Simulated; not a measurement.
# PbI2 (P-3m1): reference runs

Aim: a first look at PbI2 with PBE, on the cell as given and on a disturbed one.

Everything below comes from runs of the program. Logs are shortened: lines on timing, memory, paths and dates and some standing lists are left out, and cuts for length are marked.

**1. The structure**

It takes space group P-3m1 (No. 164, trigonal). The conventional cell has a = 4.555 Å, b = 4.555 Å, c = 6.977 Å, α = 90.00°, β = 90.00°, γ = 120.00°. Around Pb (site symmetry -3m) lie 6 I at 3.21 Å. Around I (site symmetry 3m) lie 3 Pb at 3.21 Å.

**2. Single point, PBE**

The input, input.yaml:

```yaml
crystal:
  lattice:
    - [4.555, 0.0, 0.0]
    - [-2.2775, 3.9447457142, 0.0]
    - [0.0, 0.0, 6.977]
  atoms:
    - { symbol: Pb, position: [0.0, 0.0, 0.0] }
    - { symbol: I, position: [0.6666666667, 0.3333333333, 0.735] }
    - { symbol: I, position: [0.3333333333, 0.6666666667, 0.265] }
hamiltonian:
  xc: pbe
  pseudopotentials: { kind: paw }
kpoints:
  mp_grid: { grid: [7, 7, 4] }
scf:
  occupations: { method: fermi_dirac, width: 0.05 }
output:
  forces: true
  stress: true
  eigenvalues: true
  write_density: true
  write_potential: true
  elf: true
  volumetric_format: npy
```

Potentials or basis: built-in PAW.

On the command line:

```
$ dft run input.yaml --threads 2 --pin off --max-ram 5120MiB --backend cpu --events-out ev --progress --plain --runs-dir out
```

The log of the run:

```text
Warning: RAYON_NUM_THREADS=2 ignored (pool sized by the plan → 2); use --threads N
Engine: dft, x86_64-unknown-linux-gnu
Pseudopotentials: kind: paw
Pseudopotential: Pb, paw, valence charge 14, recommended cutoff 420 eV (normal), Pb.paw
Pseudopotential: I, paw, valence charge 17, recommended cutoff 420 eV (normal), I.paw
Functional definition: PBE
  parameter kappa = 0.804
  parameter beta = 0.06672455060314922
  exchange = pbe_x(kappa = kappa, mu = beta*pi^2/3)
  correlation = pbe_c(beta = beta)
Crystal: 3 atoms, lattice volume = 125.365 Å³
Basis set: ecut = 420 eV, 2453 PW (Γ), exchange–correlation on 64×64×96 points (8 copies of the dense FFT grid, shifted against one another)
Bands: 29, of which v1, the nominal top of the filled ones, is band 24 counted from 1 (23 counted from 0)
Symmetry: 12 space group operations
Space group: P-3m1 (ITA 164), of the structure as read, at distance tolerance 5.0e-5 Å
k-points: 28 of 196
Non-local potential: Pb, projectors of the file, l = 0: 2, l = 1: 2, l = 2: 2, l = 3: 2
Non-local potential: I, projectors of the file, l = 0: 2, l = 1: 2, l = 2: 2, l = 3: 2
PAW form: soft (Blöchl's): semilocal exchange-correlation on the pseudo side does not see the compensation charge
PAW one-centre angular grid: Pb, 590 points (default); XC on 64 Gauss nodes
PAW one-centre angular grid: I, 590 points (default); XC on 64 Gauss nodes
Initial density: superposition of atomic densities (neutral atoms: chi_scale 0, normalization atom), corrected by the library's trained network
Initial wavefunctions: pseudopotential atomic-orbital guess
Functional: x = pbe(κ = 0.804, μ = 0.2195149727645171), c = pbe(β = 0.06672455060314922)
SCF iter   1: F=—  HF=-26934.183008 eV  |F-HF|=—  |Δ(HF+E_count)|=         —  Δρ=6.30e-4  dr2=3.59e-4  ethr=1.77e-3  ⟨swp⟩=8.2  Hψ=4062  notcnv=0
preconditioner: auto → Resta (q_TF=auto, 2.325 Å⁻¹)  ε∞=2.7  [insulator: Δε(μ)=2.218 eV  Ē_g=13.441 eV  σ=0.050 eV  W_gap=1.00  n_scr=22 (ndim 8)  ℏωp=17.5 eV  f_vac=0.121  D(μ)=0.00/eV (n_scr^D=0)  ε∞_Penn≈2.7]
SCF iter   2: F=—  HF=-26934.181543 eV  |F-HF|=—  |Δ(HF+E_count)|=   1.47e-3  Δρ=4.23e-4  dr2=1.88e-4  ethr=7.48e-7  ⟨swp⟩=3.0  Hψ=1986  notcnv=0  defer=8
SCF iter   3: F=—  HF=-26934.181575 eV  |F-HF|=—  |Δ(HF+E_count)|=   3.27e-5  Δρ=2.65e-4  dr2=5.50e-5  ethr=3.92e-7  ⟨swp⟩=2.5  Hψ=1463  notcnv=0  defer=8
SCF iter   4: F=—  HF=-26934.181672 eV  |F-HF|=—  |Δ(HF+E_count)|=   9.71e-5  Δρ=6.08e-5  dr2=3.45e-6  ethr=1.15e-7  ⟨swp⟩=2.0  Hψ=1459  notcnv=0  defer=8
SCF iter   5: F=—  HF=-26934.181675 eV  |F-HF|=—  |Δ(HF+E_count)|=   2.83e-6  Δρ=4.15e-5  dr2=2.02e-6  ethr=7.19e-9  ⟨swp⟩=2.4  Hψ=1081  notcnv=0  defer=8
SCF iter   6: F=-26934.181675 eV  HF=-26934.181675 eV  |F-HF|=8.96e-8  |Δ(HF+E_count)|=   6.05e-7  Δρ=1.08e-5  dr2=9.62e-8  ethr=2.08e-10  ⟨swp⟩=12.9  Hψ=6941  notcnv=0
SCF 1 converged in 6 iterations: F = -26934.181675 eV  dr2 = 9.62e-8
SCF converged after 6 iterations
Free energy (F): -26934.181675 eV
Harris-Foulkes:  -26934.181675 eV  (|F-HF|=8.96e-8)
Internal energy: -26934.181675 eV  (E = F + TS)
E sigma→0 (E₀):  -26934.181675 eV
Fermi energy:    6.294307 eV
--- Per-component energies (eV) ---
  E_band       = -870.811131
  E_kinetic    = 664.327453
  E_local      = -5494.364071  (includes V_loc(G=0)·N_el)
  E_nonlocal   = 168.042957
  E_hartree    = 2671.611304
  E_xc         = -477.277674
  E_vxc        = -389.778081  (∫ρ·V_xc dr)
  E_paw        = -20034.836289  (= ΣΔE_a)
  E_vpaw       = -1162.240954  (= ΣTr[D̂ρ^β])
  E_aug_tail   = 0.000029  (compensation charges beyond the density's cutoff)
  E_ewald      = -4431.685384
  E_smearing   = -0.000000  (= −TS)
  E_closure    = 0.000000  (closes the sum)
  Σ components = -26934.181675   (vs F -26934.181675, Δ=0.00e0)
--- Forces (eV/Å), atoms counted from 1 ---
  atom   1  Pb    -0.00000000    -0.00000000     0.00000000
  atom   2  I      0.00000000    -0.00000000    -0.17233696
  atom   3  I     -0.00000000     0.00000000     0.17233696
  max |Σ_I F_I| component: 5.55e-17 eV/Å
--- Stress (GPa, compression-positive) ---
        1.806244       0.000000       0.000000
        0.000000       1.806244       0.000000
       -0.000000       0.000000       1.883059
  P = ⅓ Tr σ = 1.8318 GPa (18.318 kbar)
--- Band table (eV; the first three rows and the last of 28) ---
  k-point 0: bands = ["-38.7486", "-38.7486", "-38.7482", "-38.7482", "-38.7476", "-38.7475", "-38.7459", "-38.7459", "-38.7459", "-38.7459", "-10.9627", "-10.9627", "-10.9480", "-10.9400", "-10.9400", "-7.0671", "-6.3182", "-1.7289", "4.0050", "4.1312", "4.1312", "4.2223", "4.2223", "4.4455", "7.6209", "8.5175", "8.5175", "11.5696", "12.6522"]
  k-point 1: bands = ["-38.7486", "-38.7486", "-38.7483", "-38.7483", "-38.7476", "-38.7475", "-38.7459", "-38.7459", "-38.7458", "-38.7458", "-10.9627", "-10.9627", "-10.9480", "-10.9400", "-10.9400", "-6.9994", "-6.4173", "-1.6318", "3.5321", "4.0420", "4.0420", "4.3329", "4.3329", "4.8958", "7.5015", "8.4221", "8.4221", "11.6838", "12.4839"]
  k-point 2: bands = ["-38.7486", "-38.7486", "-38.7483", "-38.7483", "-38.7476", "-38.7475", "-38.7459", "-38.7459", "-38.7458", "-38.7458", "-10.9627", "-10.9627", "-10.9479", "-10.9400", "-10.9400", "-6.8992", "-6.5479", "-1.5318", "3.2484", "3.9963", "3.9963", "4.4006", "4.4006", "5.1625", "7.3784", "8.3307", "8.3307", "11.5784", "12.4997"]
  k-point 27: bands = ["-38.7486", "-38.7485", "-38.7484", "-38.7483", "-38.7474", "-38.7474", "-38.7458", "-38.7458", "-38.7458", "-38.7457", "-10.9901", "-10.9737", "-10.9398", "-10.9369", "-10.9317", "-6.2866", "-6.2272", "-2.2916", "2.1305", "2.2269", "2.6619", "4.3214", "4.3579", "5.0300", "8.4981", "8.6711", "9.2961", "12.0384", "12.5684"]
```

Wall time 2.6 s (2 threads of Intel Xeon 6975P-C (Granite Rapids), shared host); peak memory 0.49 GiB.

Results:

| Item | Value |
| --- | --- |
| Free energy | -26934.1817 eV |
| Pressure | 1.8 GPa |
| Largest force | 0.172 eV/Å |
| Band gap on the k mesh | 2.22 eV, direct |

Forces on the atoms (eV/Å):
```
Pb   0.000  0.000  0.000
I    0.000  0.000 -0.172
I    0.000  0.000  0.172
```

Stress tensor (GPa, compression positive):
```
1.81 0.00 0.00
0.00 1.81 0.00
0.00 0.00 1.88
```

Caveat: odd divisions of the mesh miss points on the zone boundary, where band edges often lie, so the gap on the mesh can be too wide; spin-orbit coupling is left out, which as a rule narrows the gap of such compounds by several tenths of an eV; this functional lacks dispersion, which binds the layers, so the pressure and a relaxed spacing across them are unreliable.

**3. Single point, PBE (atoms moved at random, drawn with an rms of 0.05 Å)**

The input, input.yaml:

```yaml
crystal:
  lattice:
    - [4.555, 0.0, 0.0]
    - [-2.2775, 3.9447457142, 0.0]
    - [0.0, 0.0, 6.977]
  atoms:
    - { symbol: Pb, position: [0.013833, 0.010443, -0.003022] }
    - { symbol: I, position: [0.661874, 0.326649, 0.735181] }
    - { symbol: I, position: [0.337921, 0.677599, 0.262474] }
hamiltonian:
  xc: pbe
  pseudopotentials: { kind: paw }
kpoints:
  mp_grid: { grid: [7, 7, 4] }
scf:
  occupations: { method: fermi_dirac, width: 0.05 }
output:
  forces: true
  stress: true
  eigenvalues: true
```

Potentials or basis: built-in PAW.

On the command line:

```
$ dft run input.yaml --threads 2 --pin off --max-ram 5120MiB --backend cpu --events-out ev --progress --plain --runs-dir out
```

The log of the run:

```text
Warning: RAYON_NUM_THREADS=2 ignored (pool sized by the plan → 2); use --threads N
[... 9 set-up lines as earlier in the session ...]
Crystal: 3 atoms, lattice volume = 125.365 Å³
Basis set: ecut = 420 eV, 2453 PW (Γ), exchange–correlation on 64×64×96 points (8 copies of the dense FFT grid, shifted against one another)
Bands: 29, of which v1, the nominal top of the filled ones, is band 24 counted from 1 (23 counted from 0)
Symmetry: 1 space group operations
Space group: P1 (ITA 1), of the structure as read, at distance tolerance 5.0e-5 Å
k-points: 99 of 196 (time reversal used)
[... 8 set-up lines as earlier in the session ...]
SCF iter   1: F=—  HF=-26934.172355 eV  |F-HF|=—  |Δ(HF+E_count)|=         —  Δρ=6.53e-4  dr2=4.23e-4  ethr=1.77e-3  ⟨swp⟩=8.3  Hψ=14358  notcnv=0
preconditioner: auto → Resta (q_TF=auto, 2.325 Å⁻¹)  ε∞=2.7  [insulator: Δε(μ)=2.227 eV  Ē_g=13.451 eV  σ=0.050 eV  W_gap=1.00  n_scr=22 (ndim 8)  ℏωp=17.5 eV  f_vac=0.123  D(μ)=0.00/eV (n_scr^D=0)  ε∞_Penn≈2.7]
SCF iter   2: F=—  HF=-26934.170754 eV  |F-HF|=—  |Δ(HF+E_count)|=   1.60e-3  Δρ=4.35e-4  dr2=2.00e-4  ethr=8.82e-7  ⟨swp⟩=3.0  Hψ=6906  notcnv=0  defer=21
SCF iter   3: F=—  HF=-26934.170786 eV  |F-HF|=—  |Δ(HF+E_count)|=   3.26e-5  Δρ=2.69e-4  dr2=5.79e-5  ethr=4.16e-7  ⟨swp⟩=2.5  Hψ=5161  notcnv=0  defer=21
SCF iter   4: F=—  HF=-26934.170889 eV  |F-HF|=—  |Δ(HF+E_count)|=   1.03e-4  Δρ=6.35e-5  dr2=3.88e-6  ethr=1.21e-7  ⟨swp⟩=2.0  Hψ=5151  notcnv=0  defer=21
SCF iter   5: F=—  HF=-26934.170891 eV  |F-HF|=—  |Δ(HF+E_count)|=   2.31e-6  Δρ=4.12e-5  dr2=2.06e-6  ethr=8.08e-9  ⟨swp⟩=2.8  Hψ=4071  notcnv=0  defer=21
SCF iter   6: F=—  HF=-26934.170891 eV  |F-HF|=—  |Δ(HF+E_count)|=   5.50e-7  Δρ=1.12e-5  dr2=1.05e-7  ethr=4.28e-9  ⟨swp⟩=2.0  Hψ=5151  notcnv=0  defer=21
SCF iter   7: F=-26934.170891 eV  HF=-26934.170891 eV  |F-HF|=4.37e-10  |Δ(HF+E_count)|=   3.89e-8  Δρ=1.07e-6  dr2=1.72e-9  ethr=2.08e-10  ⟨swp⟩=10.2  Hψ=13989  notcnv=0
SCF 1 converged in 7 iterations: F = -26934.170891 eV  dr2 = 1.72e-9
SCF converged after 7 iterations
Free energy (F): -26934.170891 eV
Harris-Foulkes:  -26934.170891 eV  (|F-HF|=4.37e-10)
Internal energy: -26934.170891 eV  (E = F + TS)
E sigma→0 (E₀):  -26934.170891 eV
Fermi energy:    6.290067 eV
--- Per-component energies (eV) ---
  E_band       = -870.921565
  E_kinetic    = 664.496733
  E_local      = -5508.128010  (includes V_loc(G=0)·N_el)
  E_nonlocal   = 168.062963
  E_hartree    = 2678.394118
  E_xc         = -477.345690
  E_vxc        = -389.869460  (∫ρ·V_xc dr)
  E_paw        = -20034.857782  (= ΣΔE_a)
  E_vpaw       = -1162.274433  (= ΣTr[D̂ρ^β])
  E_aug_tail   = 0.000026  (compensation charges beyond the density's cutoff)
  E_ewald      = -4424.793249
  E_smearing   = -0.000000  (= −TS)
  E_closure    = 0.000000  (closes the sum)
  Σ components = -26934.170891   (vs F -26934.170891, Δ=0.00e0)
--- Forces (eV/Å), atoms counted from 1 ---
  atom   1  Pb    -0.09328085    -0.06130632     0.08270536
  atom   2  I      0.05709596     0.13443917    -0.26321808
  atom   3  I      0.03618461    -0.07313311     0.18051309
  max |Σ_I F_I| component: 3.66e-7 eV/Å
--- Stress (GPa, compression-positive) ---
        2.224392       0.029770      -0.045912
        0.029770       1.686960      -0.431754
       -0.045912      -0.431754       2.067021
  P = ⅓ Tr σ = 1.9928 GPa (19.928 kbar)
--- Band table (eV; the first three rows and the last of 99) ---
  k-point 0: bands = ["-38.7800", "-38.7764", "-38.7740", "-38.7681", "-38.7665", "-38.7352", "-38.7334", "-38.7259", "-38.7247", "-38.7238", "-10.9567", "-10.9554", "-10.9409", "-10.9327", "-10.9311", "-7.0841", "-6.3266", "-1.7145", "4.0040", "4.0346", "4.1559", "4.2092", "4.2568", "4.4531", "7.6036", "8.4609", "8.5806", "11.5552", "12.6678"]
  k-point 1: bands = ["-38.7800", "-38.7764", "-38.7740", "-38.7681", "-38.7665", "-38.7352", "-38.7334", "-38.7259", "-38.7247", "-38.7238", "-10.9567", "-10.9554", "-10.9409", "-10.9327", "-10.9311", "-7.0184", "-6.4231", "-1.6182", "3.5401", "3.9756", "4.0643", "4.3217", "4.3370", "4.8897", "7.4904", "8.3710", "8.4831", "11.6884", "12.4840"]
  k-point 2: bands = ["-38.7800", "-38.7764", "-38.7740", "-38.7681", "-38.7665", "-38.7352", "-38.7334", "-38.7259", "-38.7247", "-38.7238", "-10.9567", "-10.9554", "-10.9409", "-10.9327", "-10.9311", "-6.9236", "-6.5479", "-1.5191", "3.2590", "3.9370", "4.0211", "4.3855", "4.3971", "5.1492", "7.3739", "8.2852", "8.3898", "11.5998", "12.4697"]
  k-point 98: bands = ["-38.7800", "-38.7763", "-38.7739", "-38.7681", "-38.7665", "-38.7352", "-38.7334", "-38.7259", "-38.7246", "-38.7238", "-10.9895", "-10.9551", "-10.9384", "-10.9306", "-10.9192", "-6.5173", "-6.2058", "-2.1776", "2.3974", "2.6384", "3.4451", "3.5686", "4.2714", "4.7169", "8.6994", "8.8176", "9.7308", "11.2679", "11.9276"]
```

Run time: 7.4 s. Hardware: 2 threads of Intel Xeon 6975P-C (Granite Rapids), shared host; peak memory 0.6 GiB.

What came out:

```yaml
Free_energy: -26934.1709 eV
Pressure: 2.0 GPa
Largest_force: 0.301 eV/Å
Band_gap_on_the_k_mesh: 2.22 eV, direct
```

Forces on the atoms (eV/Å):
```
Pb  -0.093 -0.061  0.083
I    0.057  0.134 -0.263
I    0.036 -0.073  0.181
```

Stress tensor (GPa, compression positive):
```
 2.22  0.03 -0.05
 0.03  1.69 -0.43
-0.05 -0.43  2.07
```

Caveat: odd divisions of the mesh miss points on the zone boundary, where band edges often lie, so the gap on the mesh can be too wide; spin-orbit coupling is left out, which as a rule narrows the gap of such compounds by several tenths of an eV.
